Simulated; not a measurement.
Input and command of a calculation (plane waves; scalar-relativistic PAW potentials unless the input names others):

```yaml
crystal:
  lattice:
    - [-6.3082356461, 0.0, 0.0]
    - [3.154117823, -5.4630923225, 0.0]
    - [0.0, 0.0, 12.1452389668]
  atoms:
    - { symbol: Cr, position: [0.3333502492, 0.1655872355, 0.7498631795], spin: 3.0 }
    - { symbol: W, position: [0.3332300634, 0.6655291143, 0.7498639319] }
    - { symbol: W, position: [0.8334085814, 0.1657106706, 0.7498630446] }
    - { symbol: W, position: [0.8334047374, 0.6655302382, 0.7498624398] }
    - { symbol: W, position: [0.1669347225, 0.3316454518, 0.2498567762] }
    - { symbol: W, position: [0.1669367417, 0.8317110466, 0.2498569377] }
    - { symbol: W, position: [0.6668648083, 0.3316416815, 0.2498566914] }
    - { symbol: W, position: [0.6669080564, 0.8316641156, 0.2498570057] }
    - { symbol: S, position: [0.3335768549, 0.1649984268, 0.120216754] }
    - { symbol: S, position: [0.3334105616, 0.6649137792, 0.1200849854] }
    - { symbol: S, position: [0.8336616994, 0.1651641332, 0.1200870349] }
    - { symbol: S, position: [0.8336624991, 0.6649144273, 0.1200858951] }
    - { symbol: S, position: [0.1720042607, 0.3269321863, 0.6241461221] }
    - { symbol: S, position: [0.1719973298, 0.8428875858, 0.6241440117] }
    - { symbol: S, position: [0.6560419779, 0.3269368734, 0.6241437128] }
    - { symbol: S, position: [0.6666806018, 0.8322569711, 0.6202278389] }
    - { symbol: S, position: [0.3335772842, 0.1649990265, 0.3794971626] }
    - { symbol: S, position: [0.3334106879, 0.6649138451, 0.3796293453] }
    - { symbol: S, position: [0.833661672, 0.1651647302, 0.3796270783] }
    - { symbol: S, position: [0.8336621715, 0.6649141303, 0.3796279557] }
    - { symbol: S, position: [0.1720011449, 0.3269389474, 0.8755849318] }
    - { symbol: S, position: [0.1719995845, 0.8428978882, 0.8755786445] }
    - { symbol: S, position: [0.6560433746, 0.3269422002, 0.8755820548] }
    - { symbol: S, position: [0.6666824021, 0.8322591569, 0.8794975544] }
  host:
    lattice:
      - [3.154117823, 0.0, 0.0]
      - [-1.5770589115, 2.7315461613, 0.0]
      - [0.0, 0.0, 12.1452389668]
    atoms:
      - { symbol: W, position: [0.3333333333, 0.6666666667, 0.7498541533] }
      - { symbol: W, position: [0.6666666667, 0.3333333333, 0.2501458467] }
      - { symbol: S, position: [0.3333333333, 0.6666666667, 0.1204864599] }
      - { symbol: S, position: [0.6666666667, 0.3333333333, 0.6201982712] }
      - { symbol: S, position: [0.3333333333, 0.6666666667, 0.3798017288] }
      - { symbol: S, position: [0.6666666667, 0.3333333333, 0.8795135401] }
basis:
  ecutwfc: 420
  xc_grid: 2
kpoints:
  mp_grid: { grid: [3, 3, 2], shift: [0.0, 0.0, 0.5] }
hamiltonian:
  xc: pbe
  dispersion: d3bj
scf:
  occupations: { method: cold, width: 0.1 }
output:
  forces: true
  eigenvalues: true
magnetization:
  spin_polarized: true
```

```bash
dft run input.yaml --threads 4 --pin off --max-ram 10240MiB --backend cpu --events-out ev --progress --plain --runs-dir out
```

Abridged log:
```
Warning: the atoms were moved onto the symmetric positions of the space group found under crystal.symmetry.tolerance 1.0e-5 (fractional; ...
Basis set: ecut = 420 eV, 8237 PW (Γ), exchange–correlation on 90×90×180 points (8 copies of the dense FFT grid, shifted against one another)
Bands: 130, of which v1, the nominal top of the filled ones, is band 104 counted from 1 (103 counted from 0)
Symmetry: 2 space group operations
k-points: 5 of 18 (time reversal used)
SCF iter   1: F=—  HF=-90540.008889 eV  |F-HF|=—  |Δ(HF+E_count)|=         —  Δρ=3.39e-2 (↑3.39e-2 ↓3.35e-2) dr2=8.73e1  dr2_m=6.81e-2  M=2.728 μB ∫|m|=2.881 μB  β_m=0.30  ethr=3.10e-3  ⟨swp⟩=6.0  Hψ=5260  notcnv=0
Mixer restart at iter 1: flushing history
spin=Collinear: Resta preconditioning applied to the charge; magnetization (m = ρ↑ − ρ↓) channel mixes plain (no charge-response kernel on spin).
SCF iter   2: F=—  HF=-90536.293072 eV  |F-HF|=—  |Δ(HF+E_count)|=    3.72e0  Δρ=4.20e-2 (↑4.20e-2 ↓3.13e-2) dr2=7.43e0  dr2_m=3.96e0  M=0.040 μB ∫|m|=1.023 μB  β_m=0.32  ethr=3.10e-3  ⟨swp⟩=3.0  Hψ=2612  notcnv=0  defer=177
SCF iter   3: F=—  HF=-90534.585201 eV  |F-HF|=—  |Δ(HF+E_count)|=    1.71e0  Δρ=2.70e-2 (↑2.70e-2 ↓2.38e-2) dr2=3.69e0  dr2_m=1.94e0  M=0.033 μB ∫|m|=0.929 μB  β_m=0.32  ethr=3.10e-3  ⟨swp⟩=2.1  Hψ=1627  notcnv=0  defer=195
SCF iter   4: F=—  HF=-90533.755557 eV  |F-HF|=—  |Δ(HF+E_count)|=   8.30e-1  Δρ=1.78e-2 (↑1.78e-2 ↓1.19e-2) dr2=1.29e0  dr2_m=6.43e-1  M=0.002 μB ∫|m|=0.667 μB  β_m=0.51  ethr=1.77e-3  ⟨swp⟩=2.0  Hψ=1460  notcnv=0  defer=196
SCF iter   5: F=—  HF=-90533.398904 eV  |F-HF|=—  |Δ(HF+E_count)|=   3.57e-1  Δρ=2.03e-3 (↑2.03e-3 ↓1.83e-3) dr2=7.84e-2  dr2_m=4.03e-3  M=0.000 μB ∫|m|=0.320 μB  β_m=0.72  ethr=6.19e-4  ⟨swp⟩=2.6  Hψ=2443  notcnv=0  defer=196
SCF iter   6: F=—  HF=-90533.401040 eV  |F-HF|=—  |Δ(HF+E_count)|=   2.14e-3  Δρ=1.49e-3 (↑1.49e-3 ↓5.58e-4) dr2=3.05e-2  dr2_m=1.50e-3  M=0.000 μB ∫|m|=0.161 μB  β_m=0.73  ethr=3.77e-5  ⟨swp⟩=2.0  Hψ=2408  notcnv=0  defer=203
SCF iter   7: F=—  HF=-90533.399918 eV  |F-HF|=—  |Δ(HF+E_count)|=   1.12e-3  Δρ=1.01e-3 (↑7.08e-4 ↓1.01e-3) dr2=1.56e-2  dr2_m=1.37e-4  M=0.000 μB ∫|m|=0.060 μB  β_m=0.77  ethr=1.47e-5  ⟨swp⟩=2.0  Hψ=2316  notcnv=0  defer=209
SCF iter   8: F=—  HF=-90533.402354 eV  |F-HF|=—  |Δ(HF+E_count)|=   2.44e-3  Δρ=4.64e-4 (↑3.20e-4 ↓4.64e-4) dr2=3.82e-3  dr2_m=5.43e-5  M=0.000 μB ∫|m|=0.045 μB  β_m=0.88  ethr=7.51e-6  ⟨swp⟩=2.0  Hψ=1532  notcnv=0  defer=209
   ...
SCF iter  15: F=—  HF=-90533.402672 eV  |F-HF|=—  |Δ(HF+E_count)|=   6.70e-7  S|Δr|=   4.01e-7  Δρ=1.04e-5 (↑4.87e-6 ↓1.04e-5) dr2=1.57e-6  dr2_m=3.21e-8  M= 0.000 μB ∫|m|=0.001 μB  β_m=0.63  ethr=3.56e-9  ⟨swp⟩=2.0  Hψ=1626  notcnv=0  defer=209
SCF iter  16: F=—  HF=-90533.402672 eV  |F-HF|=—  |Δ(HF+E_count)|=   3.78e-8  S|Δr|=   1.09e-8  Δρ=3.55e-6 (↑1.32e-6 ↓3.55e-6) dr2=9.50e-8  dr2_m=1.61e-8  M= 0.000 μB ∫|m|=0.001 μB  β_m=0.71  ethr=4.81e-11  ⟨swp⟩=10.8  Hψ=6626  notcnv=0
SCF iter  17: F=—  HF=-90533.402672 eV  |F-HF|=—  |Δ(HF+E_count)|=   1.94e-8  S|Δr|=   5.78e-8  Δρ=3.69e-6 (↑3.69e-6 ↓1.19e-6) dr2=1.45e-7  dr2_m=7.21e-9  M= 0.000 μB ∫|m|=0.000 μB  β_m=0.76  ethr=4.57e-11  ⟨swp⟩=4.0  Hψ=3402  notcnv=0
SCF iter  18: F=—  HF=-90533.402672 eV  |F-HF|=—  |Δ(HF+E_count)|=   1.91e-9  S|Δr|=   8.42e-9  Δρ=2.48e-6 (↑2.48e-6 ↓9.38e-7) dr2=7.59e-8  dr2_m=2.50e-9  M= 0.000 μB ∫|m|=0.000 μB  β_m=0.77  ethr=4.57e-11  ⟨swp⟩=2.0  Hψ=3209  notcnv=0
SCF iter  19: F=—  HF=-90533.402672 eV  |F-HF|=—  |Δ(HF+E_count)|=   2.05e-9  S|Δr|=   5.02e-9  Δρ=4.95e-7 (↑2.32e-7 ↓4.95e-7) dr2=2.95e-9  dr2_m=2.08e-10  M= 0.000 μB ∫|m|=0.000 μB  β_m=0.78  ethr=3.65e-11  ⟨swp⟩=3.0  Hψ=2825  notcnv=0
SCF iter  20: F=-90533.402672 eV  HF=-90533.402672 eV  |F-HF|=2.07e-9  |Δ(HF+E_count)|=  2.62e-10  S|Δr|=   4.38e-9  Δρ=3.69e-7 (↑2.29e-7 ↓3.69e-7) dr2=2.35e-9  dr2_m=2.27e-11  M= 0.000 μB ∫|m|=0.000 μB  β_m=0.72  ethr=1.42e-12  ⟨swp⟩=2.2  Hψ=2352  notcnv=0
Mixer restart at iter 20: flushing history
SCF iter  21: F=—  HF=-90533.402684 eV  |F-HF|=—  |Δ(HF+E_count)|=         —  Δρ=1.99e-7 (↑1.99e-7 ↓1.57e-7) dr2=7.88e-10  dr2_m=2.69e-12  M= 0.000 μB ∫|m|=0.000 μB  β_m=0.72  ethr=1.13e-12  ⟨swp⟩=2.0  Hψ=1430  notcnv=0
SCF iter  22: F=-90533.402684 eV  HF=-90533.402684 eV  |F-HF|=2.13e-8  |Δ(HF+E_count)|=   1.15e-9  S|Δr|=  5.34e-10  Δρ=9.55e-7 (↑9.22e-7 ↓9.55e-7) dr2=2.19e-8  dr2_m=1.21e-12  M= 0.000 μB ∫|m|=0.000 μB  ethr=1.00e-12  ⟨swp⟩=2.2  Hψ=2312  notcnv=0
SCF 1 converged in 22 iterations: F = -90533.402684 eV  dr2 = 2.19e-8
WARN: the starting moments were not kept: the SCF closed with an absolute magnetisation of 4.6e-6 μB, where they sum to 3 μB in size (1 site). That is at most 0.1 of that sum. Measured as dr2_m measures the in/out step, that magnetisation stands 5.6e-12 eV from none, at or under the dr2_threshold of 1.0e-7 eV: it is no larger than a step whose dr2_m would equal this threshold. The system may hold no moment; this SCF shows only that its start led to no more than that. To try another start: raise the starting moments (crystal.atoms[].spin, magnetization.per_species, magnetization.initial_magneti ...
this state was not tested for a lower state beside it, because cold or Methfessel-Paxton smearing, or corrected tetrahedra, fill the levels in a way that the test cannot read (fill_not_monotonic; see scf.lower_state_search)
SCF converged after 22 iterations
Magnetization:  0.0000 μB (104.0000 up, 104.0000 down)
Absolute magnetization: 0.0000 μB (∫|ρ↑−ρ↓|, with the PAW one-centre terms)
Spin contamination: 0.0000 ħ² per cell (⟨S²⟩ above its minimum at these occupations)
Per-site moments (μB) at R_I (Å): [(-2.07591588e-6, 0.96203397), (1.40927188e-7, 0.98962062), (1.33994443e-7, 0.98962570), (1.39057960e-7, 0.98961798), (1.40891363e-9, 0.99294826), (2.02849556e-9, 0.99294589), (1.97005415e-9, 0.99294599), (-4.28566925e-9, 0.99373377), (0.0, 0.99294589), (0.0, 0.99334566), (0.0, 0.99334655), (0.0, 0.99334912), (1.54988602e-7, 0.96204317), (1.54459310e-7, 0.96203397), (1.54896178e-7, 0.96203652), (6.41300611e-8, 0.99320690), (0.0, 0.99294589), (0.0, 0.99334566), (0.0, 0.99334655), (0.0, 0.99334912), (1.54988602e-7, 0.96204317), (1.54459310e-7, 0.96203397), (1.54 ...
Free energy (F): -90533.402684 eV
F+E_penalty+E_count: -90533.402685 eV  (lagrangian_ev)
Harris-Foulkes:  -90533.402684 eV  (|F-HF|=2.13e-8)
Internal energy: -90533.402684 eV  (E = F + TS)
E sigma→0 (E₀):  -90533.402684 eV
Fermi energy:    11.980307 eV
Smearing:        width narrowed from 0.1000 eV (input) to 0.0897 eV after iteration 20, whose occupations did not sum to the number of electrons (Fermi level in a gap)
Step filling:    the computed levels leave a gap of 0.7026 eV = 7.8 smearing widths at the electron count; against every level under it full and every level over it empty, smearing changes F+E_penalty+E_count by +2.70e-8 meV and its σ→0 estimate by -1.15e-6 meV
  E_disp       = -10.140830  (pairwise vdW)
--- Forces (eV/Å), atoms counted from 1 ---
  atom   1  Cr    -0.00017539     0.00027435     0.00000000
  atom   2  W     -0.00021209     0.00055668     0.00000000
  atom   3  W     -0.00043207     0.00030503     0.00000000
  atom   4  W     -0.00067614     0.00045876     0.00000000
  atom   5  W     -0.00006807     0.00012268     0.00000000
  atom   6  W      0.00080468    -0.00084566     0.00000000
  atom   7  W      0.00084418    -0.00031979     0.00000000
  atom   8  W      0.00000038    -0.00037332     0.00000000
  atom   9  S      0.00032990    -0.00037600    -0.00007980
  atom  10  S      0.00048455    -0.00032677     0.00018718
  atom  11  S      0.00039983    -0.00051574     0.00006733
  atom  12  S      0.00026626    -0.00029720    -0.00005128
  atom  13  S     -0.00077337     0.00055857     0.00062764
  atom  14  S     -0.00032609    -0.00002933     0.00049206
  atom  15  S     -0.00005168     0.00054114     0.00068661
  atom  16  S     -0.00037195     0.00035547    -0.00072495
  atom  17  S      0.00032990    -0.00037600     0.00007980
  atom  18  S      0.00048455    -0.00032677    -0.00018718
  atom  19  S      0.00039983    -0.00051574    -0.00006733
  atom  20  S      0.00026626    -0.00029720     0.00005128
  atom  21  S     -0.00077337     0.00055857    -0.00062764
  atom  22  S     -0.00032609    -0.00002933    -0.00049206
  atom  23  S     -0.00005168     0.00054114    -0.00068661
  atom  24  S     -0.00037195     0.00035547     0.00072495
```

Apart from outputs, empty bands and the relaxation, which only the reference makes, the input differs from a reference run on usual settings in scf.occupations.method: "gaussian" → "cold"; scf.occupations.width: 0.01 → 0.1. The reference, at the same geometry, ended its own course with largest force 0.001 eV/Å, gap on the mesh 0.70 eV. This run converged in 22 SCF iterations with an energy at zero smearing within 0.01 meV/atom of the reference's, largest force 0.001 eV/Å, gap on the mesh 0.70 eV.

Moments start parallel, and another magnetic order may lie lower. No Hubbard U is used, which oxides and halides of open 3d shells often need for their gap.

The run took 79 s on 4 threads of AMD EPYC 7R43 64-Core Processor (Zen 3), on a shared host, peak memory 1.5 GiB.